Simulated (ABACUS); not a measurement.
CaCl2 (Hydrophilite):

```
Ca Cl
1.0
     6.24000    0.00000    0.00000
     0.00000    6.43000    0.00000
     0.00000    0.00000    4.20000
Ca Cl
2 4
Direct
  0.50000 0.50000 0.50000
  0.00000 0.00000 0.00000
  0.22500 0.82500 0.50000
  0.77500 0.17500 0.50000
  0.72500 0.67500 0.00000
  0.27500 0.32500 0.00000
```

```yaml
Program: ABACUS 3.10.1
Task: relaxation of cell and atoms
Functional: r2SCAN
Potentials_or_basis: SG15 ONCV 1.2 PBE
Cutoff: 1075 eV
Density_cutoff: 4299 eV
Basis: plane waves
k_mesh: 3 × 3 × 4
Occupations: fermi-dirac, width 0.05 eV
Spin: no spin polarisation
```

At the start: pressure -0.0 GPa; volume 28.09 Å³/atom.

Q: How do energy, volume and symmetry change on relaxing?

A: Over 4 steps the energy falls by 2.2 meV/atom and the volume is 28.17 Å³/atom (+0.3 %); space group Pnnm (No. 58, to 0.05 Å).

The path:
```
step  energy change (eV)  largest force (eV/Å)  pressure (GPa)  volume (Å³)
   1              0.0000                0.1730           -0.03       168.52
   2             -0.0091                0.0964            0.04       168.38
   3             -0.0128                0.0137            0.15       168.21
   4             -0.0131                0.0112           -0.03       169.00
```

Final structure:
```cif
data_structure
_symmetry_space_group_name_H-M 'P 1'
_symmetry_Int_Tables_number 1
_cell_length_a 6.2651
_cell_length_b 6.4935
_cell_length_c 4.1541
_cell_angle_alpha 90.000
_cell_angle_beta 90.000
_cell_angle_gamma 90.000
_cell_volume 169.00
loop_
_atom_site_label
_atom_site_type_symbol
_atom_site_fract_x
_atom_site_fract_y
_atom_site_fract_z
_atom_site_occupancy
Ca1 Ca 0.50000 0.50000 0.50000 1
Ca2 Ca 0.00000 0.00000 0.00000 1
Cl1 Cl 0.22291 0.82728 0.50000 1
Cl2 Cl 0.77709 0.17272 0.50000 1
Cl3 Cl 0.72291 0.67272 0.00000 1
Cl4 Cl 0.27709 0.32728 0.00000 1
```

Caveat: the potentials were made for another functional, which shifts forces and pressure.

Timing: the r2SCAN cell relaxation behind this (6 atoms in its input) took 7.1 min of wall time on 4 MPI ranks of Intel Xeon Platinum 8375C (Ice Lake). The command was `OMP_NUM_THREADS=1 mpirun -np 4 abacus > log`. The host was shared, so the time is rough.
